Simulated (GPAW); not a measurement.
The system is SiC (Moissanite).

```
Si C
1.0
     3.07600    0.00000    0.00000
    -1.53800    2.66389    0.00000
     0.00000    0.00000    5.04800
Si C
2 2
Direct
  0.66667 0.33333 0.50000
  0.33333 0.66667 0.00000
  0.66667 0.33333 0.88500
  0.33333 0.66667 0.38500
```

| Quantity | Value |
| --- | --- |
| Program | GPAW 26.7.0 |
| Task | relaxation of cell and atoms |
| Functional | BLYP |
| Dispersion | D4 |
| Potentials or basis | PAW data sets generated in the run's folder for this functional |
| Cutoff | 800 eV |
| Basis | pw |
| k mesh | 7 × 7 × 4 |
| Occupations | fermi-dirac, width 0.05 eV |
| Spin | no spin polarisation |

At the start: pressure 0.5 GPa; volume 10.34 Å³/atom.

Task: How do energy, volume and symmetry change on relaxing?

Result: Over 6 steps the energy falls by 9.1 meV/atom and the volume is 10.35 Å³/atom (+0.1 %); space group P6_3mc (No. 186, to 0.05 Å).

The path:
```tsv
step	energy change (eV)	largest force (eV/Å)	pressure (GPa)	volume (Å³)
1	0.0000	0.7508	0.50	41.36
2	-0.0257	0.4212	0.20	41.38
3	-0.0361	0.0498	0.03	41.39
4	-0.0363	0.0054	0.03	41.39
5	-0.0364	0.0092	0.03	41.39
6	-0.0365	0.0063	0.00	41.40
```

Final structure:
```
CELL_PARAMETERS angstrom
3.07614 0.00000 0.00000
-1.53807 2.66401 0.00000
0.00000 0.00000 5.05183
ATOMIC_POSITIONS crystal
Si 0.66667 0.33333 0.50462
Si 0.33333 0.66667 0.00462
C 0.66667 0.33333 0.88037
C 0.33333 0.66667 0.38037
```

Caveat: the real-space grid changes only in steps as the cell moves.

Time and hardware: the BLYP+D4 cell relaxation behind this (4 atoms in its input) needed 80 s of wall time on one thread of Intel Xeon Platinum 8581C (Emerald Rapids). The host was shared with other jobs, which can slow a run.
